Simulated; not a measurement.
# Cl: the effect of target pressure

The system is Cl.

```
Cl
1.0
     3.14500   -2.25000    0.00000
     3.14500    2.25000    0.00000
     0.00000    0.00000    8.21000
Cl
4
Direct
  0.37000 0.63000 0.40000
  0.13000 0.87000 0.90000
  0.63000 0.37000 0.60000
  0.87000 0.13000 0.10000
```

Alike in all runs:

* Program: an electronic-structure code
* Task: relaxation of cell and atoms
* Functional: PBEsol
* Potentials or basis: built-in PAW
* Cutoff: 420 eV (not typed: the program's choice for these potentials)
* k mesh: 7 × 7 × 4
* Occupations: fermi-dirac, width 0.05 eV
* Spin: no spin polarisation

Each run relaxes the cell or the atoms first.

```tsv
target pressure	relaxed volume (Å³/atom)	gap on the mesh (eV)
0 GPa	26.84	2.02
2 GPa	22.37	1.97
5 GPa	?	?
10 GPa	18.16	1.77
20 GPa	16.08	1.58
30 GPa	14.83	1.45
```

**Question.** What does the run with target pressure 5 GPa give?

**Answer.** Relaxed volume 20.11 Å³/atom; gap on the mesh 1.89 eV.

Worked out: A parabola through the other rows of the relaxed volume, of slope -0.683 Å³/atom per GPa there, gives 21.62 Å³/atom, against the run's 20.11. A parabola through the other rows of the gap on the mesh, of slope -0.0251 eV per GPa there, gives 1.89 eV, against the run's 1.89.

Caveats: odd divisions of the mesh miss points on the zone boundary, where band edges often lie, so the gap on the mesh can be too wide; the plane-wave basis is chosen anew once the cell has moved, so the energies of steps on either side of that aren't comparable; the PAW data sets come from PBE, with cores solved anew for the run's functional, which leaves a small shift of forces and pressure; the volume moved by over 15 % (some runs).

A k mesh can miss the band edges.

Run times: 6 timed runs behind this (PBEsol cell relaxation; inputs of 4 atoms) took 25 to 37 s of wall time each (median 27 s), on 2 threads of Arm Neoverse V2. Launch command: `dft run input.yaml --threads 2 --pin off --max-ram 5632MiB --backend cpu --events-out ev --progress --plain --runs-dir out`. The hosts were shared with other jobs. The program was a development build.
